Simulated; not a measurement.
**Levels of theory for CaCN2 (R-3m)**

All numbers come from an electronic-structure code. Calculated for a static, non-magnetic cell.

CaCN2 (started from an entry of an open crystallographic database), relaxed with r2SCAN+rVV10. Ca is surrounded by 6 N at 2.45 Å; C is surrounded by 2 N at 1.23 Å; N is surrounded by 1 C at 1.23 Å and 3 Ca at 2.45 Å.

Space group R-3m:H (No. 166). a = 3.660 Å, b = 3.660 Å, c = 14.795 Å, α = 90.00°, β = 90.00°, γ = 120.00°
```json
{"atom": "Ca", "site": "3a", "symmetry": "-3m", "x": "0.0000", "y": "0.0000", "z": "0.0000"}
{"atom": "C", "site": "3b", "symmetry": "-3m", "x": "0.6667", "y": "0.3333", "z": "0.8333"}
{"atom": "N", "site": "6c", "symmetry": "3m", "x": "0.6667", "y": "0.3333", "z": "0.9163"}
```

Band edges at fixed r2SCAN+rVV10 geometry:
```tsv
level	k mesh	gap (eV)	kind	edges	least direct gap (eV)	rough cost
LDA	8×8×8	3.34	indirect	T → Γ	4.17	5 core-seconds
PBE	8×8×8	3.69	indirect	T → Γ	4.34	6 core-seconds
r2SCAN	8×8×8	4.03	indirect	T → Γ	4.81	11 core-seconds
r2SCANh	6×6×6	4.72	indirect	T → Γ	5.55	5 core-minutes
HSE06	6×6×6	4.86	indirect	T → Γ	5.68	4 core-minutes
DDH-PBE0	6×6×6	5.94	indirect	T → Γ	6.74	4 core-minutes
PBE0	6×6×6	5.59	indirect	T → Γ	6.40	4 core-minutes
LC-ωPBE	6×6×6 alone	10.13	indirect	T → Γ	10.84	100 core-seconds
G0W0@PBE (170 empty bands, 120 eV, 4×4×4)	4×4×4	5.35	–	T → Γ (mesh)	–	90 core-seconds
G0W0@PBE (423 empty bands, 220 eV, 4×4×4)	4×4×4	5.54	–	T → Γ (mesh)	–	8 core-minutes
```
PBE: smearing of 0.02 eV; the others have fixed occupations.
Wave cutoffs: 420 eV, 500 eV (r2SCAN, r2SCANh).
A mesh marked alone had no extra points solved.
The G0W0 gap is PBE's gap over the path plus the quasiparticle shift read on the mesh. G0W0 here is at a finite number of bands, screening cutoff and k mesh, not at the basis limit.
Costs come from shared machines and give only the order; PBE's includes the band path. The runs had 2 threads of Arm Neoverse V1, with other jobs on the host.

HSE06 gives an indirect gap of 4.86 eV, from T to Γ; the least direct gap is 5.68 eV at T.

Taking G0W0@PBE (423 empty bands, 220 eV, 4×4×4), 5.54 eV, as the yardstick (a computed one, not at the basis limit), PBE0 comes nearest, +0.05 eV off, at about 21 times r2SCAN's cost; G0W0 itself took about 40 times r2SCAN's cost. The others: DDH-PBE0 +0.40, HSE06 -0.68, r2SCANh -0.82, r2SCAN -1.51, PBE -1.85, LDA -2.20, LC-ωPBE +4.59 eV. The yardstick still moved by +0.19 eV in its last step of bands and cutoff, so this order can change. r2SCAN covers 29 % of the step from PBE to HSE06, while HSE06 needs about 20 times r2SCAN's cost (on a coarser mesh). All these functionals give a gap of the same kind, indirect.
